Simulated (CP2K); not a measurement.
Set up this calculation in CP2K 2026.2, as the native input.

```yaml
Task: single point
Functional: PBE
Potentials_or_basis: POTENTIAL_UZH Rh GTH-PBE-q17; GTH_POTENTIALS Mn GTH-PBE-q15; DZVP-MOLOPT-PBE-GTH, DZVP-MOLOPT-SR-GTH basis
Density_cutoff: 6803 eV
k_mesh: 7 × 7 × 6
Occupations: fermi-dirac, width 0.05 eV
Spin: collinear spin, ferromagnetic start
Starting_moments: "[0.6, 4.0] μB"
Fixed_moment: 4.6 μB
SCF_solver: diagonalisation with k points
Quickstep_method: GPW
EPS_DEFAULT: 1.0E-9
EPS_SCF: 1.0E-6
MAX_SCF: 150
SCF_GUESS: ATOMIC
k_points_reduced_by_the_point_group: yes
Mesh_centred_on_Gamma: yes
CHOLESKY: OFF
EPS_EIGVAL: 1.0E-7
MIXING_METHOD: PULAY_MIXING
MIXING_ALPHA: 0.4
NBUFFER: 6
NGRIDS: 4
Basis_sets: Rh DZVP-MOLOPT-PBE-GTH-q17, Mn DZVP-MOLOPT-SR-GTH-q15
Potentials: Rh GTH-PBE-q17 of POTENTIAL_UZH, Mn GTH-PBE-q15 of GTH_POTENTIALS
MULTIPLICITY_of_the_start: 7
ADDED_MOS: "[16, 22]"
REL_CUTOFF_Ry: 60 Ry
MIXING_BETA_1/bohr: 1.5 1/bohr
CUTOFF_of_the_grids: 500 Ry
```

The system is MnRh.

```xyz
2
Lattice="2.7789 0.0000 0.0000 0.0000 2.7789 0.0000 0.0000 0.0000 3.5600" Properties=species:S:1:pos:R:3 pbc="T T T"
Rh    1.3895    1.3895    1.7800
Mn    0.0000    0.0000    0.0000
```

The input as run:

mnrh_scf.inp

```
&GLOBAL
  PROJECT mnrh_scf
  RUN_TYPE ENERGY_FORCE
  PRINT_LEVEL LOW
&END GLOBAL
&FORCE_EVAL
  METHOD QS
  STRESS_TENSOR ANALYTICAL
  &DFT
    BASIS_SET_FILE_NAME BASIS_MOLOPT_UZH
    BASIS_SET_FILE_NAME BASIS_MOLOPT
    POTENTIAL_FILE_NAME POTENTIAL_UZH
    UKS T
    MULTIPLICITY 7
    &MGRID
      CUTOFF 500
      REL_CUTOFF 60
      NGRIDS 4
    &END MGRID
    &QS
      METHOD GPW
      EPS_DEFAULT 1.0E-9
    &END QS
    &KPOINTS
      SCHEME MONKHORST-PACK 7 7 6
      GAMMA_CENTERED T
      SYMMETRY T
      SYMMETRY_BACKEND SPGLIB
    &END KPOINTS
    &SCF
      SCF_GUESS ATOMIC
      EPS_SCF 1.0E-6
      MAX_SCF 150
      ADDED_MOS 16 22
      CHOLESKY OFF
      EPS_EIGVAL 1.0E-7
      &DIAGONALIZATION ON
        ALGORITHM STANDARD
      &END DIAGONALIZATION
      &MIXING ON
        METHOD PULAY_MIXING
        ALPHA 0.4
        BETA 1.5
        NBUFFER 6
      &END MIXING
      &SMEAR ON
        METHOD FERMI_DIRAC
        ELECTRONIC_TEMPERATURE 580.23
        FIXED_MAGNETIC_MOMENT 4.6
      &END SMEAR
    &END SCF
    &XC
      &XC_FUNCTIONAL PBE
      &END XC_FUNCTIONAL
    &END XC
    &PRINT
      &KPOINTS ON
      &END KPOINTS
      &MULLIKEN ON
      &END MULLIKEN
      &MO ON
        ENERGIES T
        OCCUPATION_NUMBERS T
        &EACH
          QS_SCF 0
        &END EACH
        ADD_LAST NUMERIC
      &END MO
      &E_DENSITY_CUBE ON
        STRIDE 2
      &END E_DENSITY_CUBE
      &V_HARTREE_CUBE ON
        STRIDE 2
      &END V_HARTREE_CUBE
      &ELF_CUBE ON
        STRIDE 2
      &END ELF_CUBE
    &END PRINT
  &END DFT
  &SUBSYS
    &CELL
      A 2.7789296501 0.0000000000 0.0000000000
      B 0.0000000000 2.7789296501 0.0000000000
      C 0.0000000000 0.0000000000 3.5600000000
      PERIODIC XYZ
    &END CELL
    &COORD
      SCALED
      Rh  0.5000000000 0.5000000000 0.5000000000
      Mn  0.0000000000 0.0000000000 0.0000000000
    &END COORD
    &KIND Rh
      BASIS_SET DZVP-MOLOPT-PBE-GTH-q17
      POTENTIAL GTH-PBE-q17
      MAGNETIZATION 0.6
    &END KIND
    &KIND Mn
      BASIS_SET DZVP-MOLOPT-SR-GTH-q15
      POTENTIAL GTH-PBE-q15
      POTENTIAL_FILE_NAME GTH_POTENTIALS
      MAGNETIZATION 4.0
    &END KIND
    &PRINT
      &ATOMIC_COORDINATES ON
      &END ATOMIC_COORDINATES
      &CELL ON
      &END CELL
    &END PRINT
  &END SUBSYS
  &PRINT
    &FORCES ON
    &END FORCES
    &STRESS_TENSOR ON
    &END STRESS_TENSOR
  &END PRINT
&END FORCE_EVAL
```

Potentials or basis: POTENTIAL_UZH Rh GTH-PBE-q17; GTH_POTENTIALS Mn GTH-PBE-q15; DZVP-MOLOPT-PBE-GTH, DZVP-MOLOPT-SR-GTH basis.

Run with:

```console
$ OMP_NUM_THREADS=1 cp2k.psmp -i mnrh_scf.inp -o mnrh_scf.out
```

Results of the run:

| Item | Value |
| --- | --- |
| Pressure | 26.9 GPa |
| Net moment | 6.00 μB per cell |
| Absolute moment | 6.00 μB per cell |
| Site moments | Rh +1.49; Mn +4.51 μB |
| Mulliken charges | Rh -0.18; Mn +0.18 e |

Caveat: Mulliken charges move with the basis; the basis of atomic orbitals isn't converged, which shifts pressures, moduli and gaps.

Wall time 3.9 min on 1 thread of Arm Neoverse V1, with other jobs on the host, peak memory 0.33 GiB.
